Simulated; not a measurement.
**CaO (Fm-3m) under pressure**

```yaml
crystal:
  lattice:
    - [2.39744, 2.39744, 0.00000]
    - [-2.39744, 2.39744, 0.00000]
    - [0.00000, 2.39744, 2.39744]
  atoms:
    - { symbol: Ca, position: [0.00000, 0.00000, 0.00000] }
    - { symbol: O, position: [0.50000, 0.50000, 0.00000] }
```

This is the zero-pressure cell under r²SCAN. Cell and atoms are relaxed by PAW (default files of the program, cutoff 500 eV, stress met within about 0.05 GPa) at each pressure, in this structure whether or not another phase would take over; P is the pressure reached, less that of this cell. Levels come from r²SCAN, PAW on the program's default frozen-core files (fitted under PBE), scalar-relativistic; k mesh 8×8×8, fixed occupations, cutoff 500 eV. Conduction levels are in eV over the valence top (at Γ), at fixed fractional wave vectors. Zone-centre phonons come from finite displacements by PAW, without the LO-TO term.

| P (GPa) | V/V₀ | X | Γ | L | T1u TO (cm⁻¹) |
| --- | --- | --- | --- | --- | --- |
| -2.01 | 1.0180 | 4.202 | 5.345 | 7.642 | 270.8 |
| 0.00 | 1.0000 | 4.199 | 5.496 | 7.729 | 283.7 |
| 1.99 | ? | ? | ? | ? | ? |
| 4.01 | 0.9685 | 4.189 | 5.777 | 7.885 | 306.7 |
| 7.02 | 0.9480 | 4.179 | 5.971 | 7.990 | 322.1 |
| 10.00 | 0.9296 | 4.168 | 6.152 | 8.086 | 336.1 |
| 15.04 | 0.9022 | 4.146 | 6.437 | 8.233 | 357.5 |

**Question.** Fit the third-order Birch-Murnaghan equation to the rows shown.

**Answer.** With f = [(V₀/V)^(2/3) − 1]/2, the normalised pressure F = P/[3f(1 + 2f)^(5/2)] is 116.5 GPa at f = -0.0059, 117.5 GPa at f = 0.0108, 118.0 GPa at f = 0.0181, 118.4 GPa at f = 0.0249, 119.0 GPa at f = 0.0355. The line F = B₀[1 + (3/2)(B′ − 4)f] gives B₀ = 116.9 GPa and B′ = 4.3.

**Question.** What are the volume deformation potentials and pressure coefficients of these levels at zero pressure?

**Answer.** 

| level | dE/dlnV (eV) | dE/dP = −(dE/dlnV)/B₀ (meV/GPa) | mean slope up to 4.0 GPa (meV/GPa) |
| --- | --- | --- | --- |
| X | 0.23 | -2.0 | -2.5 |
| Γ | -8.60 | 73.5 | 69.9 |
| L | -4.86 | 41.6 | 38.8 |

dE/dlnV is the slope of a cubic fit in ln V at V₀. The last column is read from two rows and shows how the slope bends with pressure.

**Question.** What mode Grüneisen parameters follow?

**Answer.** γ = −d ln ω/d ln V at V₀ from a quadratic fit in ln V: T1u 2.53.

**Question.** Fill the row at 1.99 GPa.

**Answer.** The fits give V/V₀ = 0.9837 and X = 4.195 eV. Computed: V/V₀ = 0.9837, X = 4.195, Γ = 5.639, L = 7.809, T1u TO (cm⁻¹) = 295.5.

Known limits: no other phase was computed; many crystals of this kind change structure within this range, and rows or crossings beyond such a change describe a metastable lattice; frozen-core PAW files fitted under PBE, their cores solved anew for the functional of the run; semilocal gaps are low, and the spacing of valleys can be off by tenths of an eV; levels are read at fixed fractional k, so an edge that moves off these points is missed.

Run times: 21 timed runs behind this took 1.1 to 13 s of wall time each (median 4 s), on one thread of Intel Xeon 6975P-C (Granite Rapids). Of these: r2SCAN relaxation (7 runs, 2 atoms), 3.1 to 6.1 s each; r2SCAN phonon run (7 runs), 11 to 13 s each. Launch command: `dft run input.yaml --threads 1 --pin off --max-ram 3072MiB --backend cpu --events-out ev --progress --plain --runs-dir out`. This isn't a like-for-like benchmark. The hosts were shared, so the times are rough. The program was a development build.
